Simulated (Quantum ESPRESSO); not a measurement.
# MoW (Cmmm) in Quantum ESPRESSO: further runs

The runs below take MoW through single point, equation of state, with PBEsol.

All numbers are computed with Quantum ESPRESSO 7.5; they aren't measurements. Logs are shortened: lines on timing, memory, paths and dates and some standing lists are left out, and cuts for length are marked.

### Step 1. The crystal as given

Symmetry: Cmmm, No. 65, orthorhombic system. The conventional cell has a = 3.159 Å, b = 4.469 Å, c = 4.487 Å, α = 90.00°, β = 90.00°, γ = 90.00°. W (site symmetry mmm) has 4 W at 2.74 Å and 4 Mo at 2.74 Å as nearest neighbours. Mo (site symmetry mmm) has 4 Mo at 2.74 Å and 4 W at 2.74 Å as nearest neighbours.

The cell comes from a database or a generator and needn't be the stable form of this composition.

### Step 2. Single point, PBEsol, 14.88 Å³/atom

Contents of pw.in:

```
&CONTROL
  calculation = 'scf'
  prefix = 'pwscf'
  outdir = './tmp'
  pseudo_dir = './pseudo'
  tstress = .true.
  disk_io = 'nowf'
/
&SYSTEM
  ibrav = 0
  nat = 2
  ntyp = 2
  ecutwfc = 56
  ecutrho = 448
  nbnd = 21
  occupations = 'smearing'
  smearing = 'fd'
  degauss = 0.00367493
/
&ELECTRONS
  conv_thr = 4d-10
  electron_maxstep = 120
  mixing_beta = 0.5
/
ATOMIC_SPECIES
W    183.8400 w_pbesol_v1.2.uspp.F.UPF
Mo    95.9500 mo_pbesol_v1.uspp.F.UPF
CELL_PARAMETERS angstrom
   1.5470433947   -2.1886886452    0.0000000000
   1.5470433947    2.1886886452    0.0000000000
   0.0000000000    0.0000000000    4.3950051970
ATOMIC_POSITIONS crystal
W      0.5000000000    0.5000000000    0.5000000000
Mo     0.0000000000    0.0000000000    0.0000000000
K_POINTS automatic
10 10 6 0 0 0
```

Potentials or basis: GBRV 1.5 PBEsol.

Run with:

```
$ OMP_NUM_THREADS=1 mpirun -n 2 pw.x -nk 2 -in pw.in > pw.out
```

pw.out:

```text
This program is part of the open-source Quantum ESPRESSO suite
     for quantum simulation of materials; please cite
[... 13 lines left out ...]
     --------------------
     sticks:   dense  smooth     PW     G-vecs:    dense   smooth      PW
     Sum         861     435    139                32123    11421    2153

     Using Slab Decomposition

     bravais-lattice index     =            0
     lattice parameter (alat)  =       5.0649  a.u.
     unit-cell volume          =     200.8503 (a.u.)^3
     number of atoms/cell      =            2
     number of atomic types    =            2
     number of electrons       =        28.00
     number of Kohn-Sham states=           21
     kinetic-energy cutoff     =      56.0000  Ry
     charge density cutoff     =     448.0000  Ry
     scf convergence threshold =      4.0E-10
     mixing beta               =       0.5000
     number of iterations used =            8  plain     mixing
     Exchange-correlation= SLA  PW   PSX  PSC
                           (   1   4  10   8   0   0   0)

     celldm(1)=   5.064925  celldm(2)=   0.000000  celldm(3)=   0.000000
     celldm(4)=   0.000000  celldm(5)=   0.000000  celldm(6)=   0.000000

     crystal axes: (cart. coord. in units of alat)
               a(1) = (   0.577203  -0.816601   0.000000 )
               a(2) = (   0.577203   0.816601   0.000000 )
               a(3) = (   0.000000   0.000000   1.639779 )

     reciprocal axes: (cart. coord. in units 2 pi/alat)
               b(1) = (  0.866247 -0.612294  0.000000 )
               b(2) = (  0.866247  0.612294 -0.000000 )
               b(3) = ( -0.000000  0.000000  0.609838 )

     PseudoPot. # 1 for W  read from file:
     w_pbesol_v1.2.uspp.F.UPF
     Pseudo is Ultrasoft + core correction, Zval = 14.0
     Generated by new atomic code, or converted to UPF format
     Using radial grid of  923 points,  8 beta functions with:
                l(1) =   0
                l(2) =   0
                l(3) =   0
                l(4) =   1
                l(5) =   1
                l(6) =   2
                l(7) =   2
                l(8) =   3
     Q(r) pseudized with  6 coefficients,  rinner =    1.350   1.350   1.350
                                                       1.350   1.350   1.350
                                                       1.350

     PseudoPot. # 2 for Mo read from file:
     mo_pbesol_v1.uspp.F.UPF
     Pseudo is Ultrasoft + core correction, Zval = 14.0
     Generated by new atomic code, or converted to UPF format
     Using radial grid of  889 points,  6 beta functions with:
                l(1) =   0
                l(2) =   0
                l(3) =   1
                l(4) =   1
                l(5) =   2
                l(6) =   2
     Q(r) pseudized with  6 coefficients,  rinner =    1.000   1.000   1.000
                                                       1.000   1.000

     atomic species   valence    mass     pseudopotential
     W                14.00   183.84000     W ( 1.00)
     Mo               14.00    95.95000     Mo( 1.00)

      8 Sym. Ops., with inversion, found

   Cartesian axes

     site n.     atom                  positions (alat units)
         1        W      tau(   1) = (   0.5772027   0.0000000   0.8198894  )
         2        Mo     tau(   2) = (   0.0000000   0.0000000   0.0000000  )

     number of k points=   124  Fermi-Dirac smearing, width (Ry)=  0.0037

     Number of k-points >= 100: set verbosity='high' to print them.

     Dense  grid:    32123 G-vectors     FFT dimensions: (  36,  36,  60)

     Smooth grid:    11421 G-vectors     FFT dimensions: (  25,  25,  40)

     Initial potential from superposition of free atoms

     starting charge      27.8987, renormalised to      28.0000

     negative rho (up, down):  6.177E-02 0.000E+00
     Starting wfcs are   26 randomized atomic wfcs

     Self-consistent Calculation

     iteration #  1     ecut=    56.00 Ry     beta= 0.50
     Davidson diagonalization with overlap
     ethr =  1.00E-02,  avg # of iterations =  2.5

     Threshold (ethr) on eigenvalues was too large:
     Diagonalizing with lowered threshold

     Davidson diagonalization with overlap
     ethr =  3.78E-04,  avg # of iterations =  1.8

     negative rho (up, down):  6.355E-02 0.000E+00

     total energy              =    -298.36033909 Ry
     estimated scf accuracy    <       0.11136822 Ry

     iteration #  2     ecut=    56.00 Ry     beta= 0.50
     Davidson diagonalization with overlap
     ethr =  3.98E-04,  avg # of iterations =  2.1

     negative rho (up, down):  6.448E-02 0.000E+00

     total energy              =    -298.34705512 Ry
     estimated scf accuracy    <       0.15133733 Ry

     iteration #  3     ecut=    56.00 Ry     beta= 0.50
     Davidson diagonalization with overlap
     ethr =  3.98E-04,  avg # of iterations =  1.9

     negative rho (up, down):  6.564E-02 0.000E+00

     total energy              =    -298.37504021 Ry
     estimated scf accuracy    <       0.07454673 Ry

     iteration #  4     ecut=    56.00 Ry     beta= 0.50
     Davidson diagonalization with overlap
     ethr =  2.66E-04,  avg # of iterations =  1.0

     negative rho (up, down):  6.661E-02 0.000E+00

     total energy              =    -298.38312797 Ry
     estimated scf accuracy    <       0.00041466 Ry

     iteration #  5     ecut=    56.00 Ry     beta= 0.50
     Davidson diagonalization with overlap
     c_bands:  1 eigenvalues not converged
     ethr =  1.48E-06,  avg # of iterations =  3.7

     negative rho (up, down):  6.659E-02 0.000E+00

     total energy              =    -298.38317507 Ry
     estimated scf accuracy    <       0.00002400 Ry

     iteration #  6     ecut=    56.00 Ry     beta= 0.50
     Davidson diagonalization with overlap
     ethr =  8.57E-08,  avg # of iterations =  2.2

     negative rho (up, down):  6.655E-02 0.000E+00

     total energy              =    -298.38318069 Ry
     estimated scf accuracy    <       0.00000031 Ry

     iteration #  7     ecut=    56.00 Ry     beta= 0.50
     Davidson diagonalization with overlap
     ethr =  1.11E-09,  avg # of iterations =  4.5

     negative rho (up, down):  6.648E-02 0.000E+00

     total energy              =    -298.38318084 Ry
     estimated scf accuracy    <       0.00000005 Ry

     iteration #  8     ecut=    56.00 Ry     beta= 0.50
     Davidson diagonalization with overlap
     ethr =  1.92E-10,  avg # of iterations =  2.0

     negative rho (up, down):  6.648E-02 0.000E+00

     total energy              =    -298.38318085 Ry
     estimated scf accuracy    <          3.5E-09 Ry

     iteration #  9     ecut=    56.00 Ry     beta= 0.50
     Davidson diagonalization with overlap
     ethr =  1.26E-11,  avg # of iterations =  3.5

     negative rho (up, down):  6.648E-02 0.000E+00

     End of self-consistent calculation

     Number of k-points >= 100: set verbosity='high' to print the bands.

     the Fermi energy is    23.3800 ev

!    total energy              =    -298.38318085 Ry
     estimated scf accuracy    <          2.4E-10 Ry
     smearing contrib. (-TS)   =      -0.00081640 Ry
     internal energy E=F+TS    =    -298.38236445 Ry

     The total energy is F=E-TS. E is the sum of the following terms:
     one-electron contribution =     -26.06069875 Ry
     hartree contribution      =      31.68517267 Ry
     xc contribution           =     -60.41032969 Ry
     ewald contribution        =    -243.59650867 Ry

     convergence has been achieved in   9 iterations

     Computing stress (Cartesian axis) and pressure

     negative rho (up, down):  6.648E-02 0.000E+00
          total   stress  (Ry/bohr**3)                   (kbar)     P=      138.07
   0.00099972  -0.00000000   0.00000000          147.06       -0.00        0.00
   0.00000000   0.00094727   0.00000000            0.00      139.35        0.00
   0.00000000   0.00000000   0.00086872            0.00        0.00      127.79

=------------------------------------------------------------------------------=
   JOB DONE.
=------------------------------------------------------------------------------=
```

Wall time 44 s (2 MPI ranks of Intel Xeon Platinum 8259CL at 2.50GHz (Skylake/Cascade Lake), shared host); peak memory 0.38 GiB.

What came out:

| Property | Result |
| --- | --- |
| Free energy | -4059.7100 eV |
| Pressure | 13.8 GPa |
| Band gap on the k mesh | none (metal or under the smearing width) |

### Step 3. Single point, PBEsol, 15.20 Å³/atom

pw.in, as its differences from that of step 2:

```diff
@@ -28,5 +28,5 @@
 CELL_PARAMETERS angstrom
-   1.5470433947   -2.1886886452    0.0000000000
-   1.5470433947    2.1886886452    0.0000000000
-   0.0000000000    0.0000000000    4.3950051970
+   1.5579384254   -2.2041024533    0.0000000000
+   1.5579384254    2.2041024533    0.0000000000
+   0.0000000000    0.0000000000    4.4259569576
 ATOMIC_POSITIONS crystal
```

Potentials or basis: GBRV 1.5 PBEsol.

Run with:

```
$ OMP_NUM_THREADS=1 mpirun -n 2 pw.x -nk 2 -in pw.in > pw.out
```

Run time: 48 s. Hardware: 2 MPI ranks of Intel Xeon Platinum 8259CL at 2.50GHz (Skylake/Cascade Lake), shared host; peak memory 0.4 GiB.

Results (log left out):

```
Free energy            : -4059.7503 eV
Pressure               : 6.6 GPa
Band gap on the k mesh : none (metal or under the smearing width)
```

### Step 4. Single point, PBEsol, 15.51 Å³/atom

pw.in, as its differences from that of step 3:

```diff
@@ -28,5 +28,5 @@
 CELL_PARAMETERS angstrom
-   1.5579384254   -2.2041024533    0.0000000000
-   1.5579384254    2.2041024533    0.0000000000
-   0.0000000000    0.0000000000    4.4259569576
+   1.5686831679   -2.2193036402    0.0000000000
+   1.5686831679    2.2193036402    0.0000000000
+   0.0000000000    0.0000000000    4.4564817633
 ATOMIC_POSITIONS crystal
```

Run with:

```
$ OMP_NUM_THREADS=1 mpirun -n 2 pw.x -nk 2 -in pw.in > pw.out
```

It took 48 s on 2 MPI ranks of Intel Xeon Platinum 8259CL at 2.50GHz (Skylake/Cascade Lake), shared host; peak memory 0.38 GiB.

The run converged. Its results:

* Free energy: -4059.7634 eV
* Pressure: 0.1 GPa
* Band gap on the k mesh: none (metal or under the smearing width)

### Step 5. Single point, PBEsol, 15.83 Å³/atom

pw.in, as its differences from that of step 4:

```diff
@@ -28,5 +28,5 @@
 CELL_PARAMETERS angstrom
-   1.5686831679   -2.2193036402    0.0000000000
-   1.5686831679    2.2193036402    0.0000000000
-   0.0000000000    0.0000000000    4.4564817633
+   1.5792827000   -2.2342993900    0.0000000000
+   1.5792827000    2.2342993900    0.0000000000
+   0.0000000000    0.0000000000    4.4865940400
 ATOMIC_POSITIONS crystal
```

Run with:

```
$ OMP_NUM_THREADS=1 mpirun -n 2 pw.x -nk 2 -in pw.in > pw.out
```

Wall time 54 s (2 MPI ranks of Intel Xeon Platinum 8259CL at 2.50GHz (Skylake/Cascade Lake), shared host); peak memory 0.4 GiB.

The run converged. Its results:

```
Free energy            : -4059.7522 eV
Pressure               : -5.8 GPa
Band gap on the k mesh : none (metal or under the smearing width)
```

### Step 6. Single point, PBEsol, 16.15 Å³/atom

pw.in, as its differences from that of step 5:

```diff
@@ -28,5 +28,5 @@
 CELL_PARAMETERS angstrom
-   1.5792827000   -2.2342993900    0.0000000000
-   1.5792827000    2.2342993900    0.0000000000
-   0.0000000000    0.0000000000    4.4865940400
+   1.5897418306   -2.2490965059    0.0000000000
+   1.5897418306    2.2490965059    0.0000000000
+   0.0000000000    0.0000000000    4.5163074492
 ATOMIC_POSITIONS crystal
```

Potentials or basis: GBRV 1.5 PBEsol.

Run with:

```
$ OMP_NUM_THREADS=1 mpirun -n 2 pw.x -nk 2 -in pw.in > pw.out
```

Run time: 54 s. Hardware: 2 MPI ranks of Intel Xeon Platinum 8259CL at 2.50GHz (Skylake/Cascade Lake), shared host; peak memory 0.4 GiB.

It converged, with:

```yaml
Free_energy: -4059.7190 eV
Pressure: -11.0 GPa
Band_gap_on_the_k_mesh: none (metal or under the smearing width)
```

### Step 7. Single point, PBEsol, 16.46 Å³/atom

pw.in, as its differences from that of step 6:

```diff
@@ -28,5 +28,5 @@
 CELL_PARAMETERS angstrom
-   1.5897418306   -2.2490965059    0.0000000000
-   1.5897418306    2.2490965059    0.0000000000
-   0.0000000000    0.0000000000    4.5163074492
+   1.6000651188   -2.2637014379    0.0000000000
+   1.6000651188    2.2637014379    0.0000000000
+   0.0000000000    0.0000000000    4.5456349427
 ATOMIC_POSITIONS crystal
```

Run with:

```
$ OMP_NUM_THREADS=1 mpirun -n 2 pw.x -nk 2 -in pw.in > pw.out
```

It took 56 s on 2 MPI ranks of Intel Xeon Platinum 8259CL at 2.50GHz (Skylake/Cascade Lake), shared host; peak memory 0.42 GiB.

Results (log left out):

| Item | Value |
| --- | --- |
| Free energy | -4059.6661 eV |
| Pressure | -15.8 GPa |
| Band gap on the k mesh | none (metal or under the smearing width) |

### Step 8. Single point, PBEsol, 16.78 Å³/atom

pw.in, as its differences from that of step 7:

```diff
@@ -28,5 +28,5 @@
 CELL_PARAMETERS angstrom
-   1.6000651188   -2.2637014379    0.0000000000
-   1.6000651188    2.2637014379    0.0000000000
-   0.0000000000    0.0000000000    4.5456349427
+   1.6102568911   -2.2781203072    0.0000000000
+   1.6102568911    2.2781203072    0.0000000000
+   0.0000000000    0.0000000000    4.5745888122
 ATOMIC_POSITIONS crystal
```

Run with:

```
$ OMP_NUM_THREADS=1 mpirun -n 2 pw.x -nk 2 -in pw.in > pw.out
```

Wall time 57 s (2 MPI ranks of Intel Xeon Platinum 8259CL at 2.50GHz (Skylake/Cascade Lake), shared host); peak memory 0.42 GiB.

It converged, with:

| Item | Value |
| --- | --- |
| Free energy | -4059.5954 eV |
| Pressure | -20.0 GPa |
| Band gap on the k mesh | none (metal or under the smearing width) |

### Step 9. Equation of state, PBEsol

Potentials or basis: GBRV 1.5 PBEsol.

This step only gathers the single runs of the series.

What came out:

| Property | Result |
| --- | --- |
| Equilibrium volume | 15.52 Å³/atom |
| Bulk modulus at fixed shape and positions | 302 GPa |
| Pressure derivative of the bulk modulus | 4.2 |

Energy against volume, from the lowest point:
| volume (Å³/atom) | energy (meV/atom) |
| --- | --- |
| 14.881 | 26.72 |
| 15.198 | 6.59 |
| 15.515 | 0.00 |
| 15.831 | 5.62 |
| 16.148 | 22.22 |
| 16.465 | 48.69 |
| 16.781 | 84.02 |

Caveat: the cell was scaled at fixed shape and fractional positions, which overstates the stiffness of a crystal with free parameters, most of all of layers and chains. The run has no spin-orbit coupling, so splittings on W are missing.

### Step 10. The reference run

An earlier run on the cell as given: functional PBE; potentials or basis SSSP 1.3 efficiency PBE; cutoff 816 eV; density cutoff 5987 eV; k mesh 10 × 10 × 6; occupations fermi-dirac, width 0.05 eV; no spin polarisation.

* Pressure: 23.2 GPa
* Band gap on the k mesh: none (metal or under the smearing width)
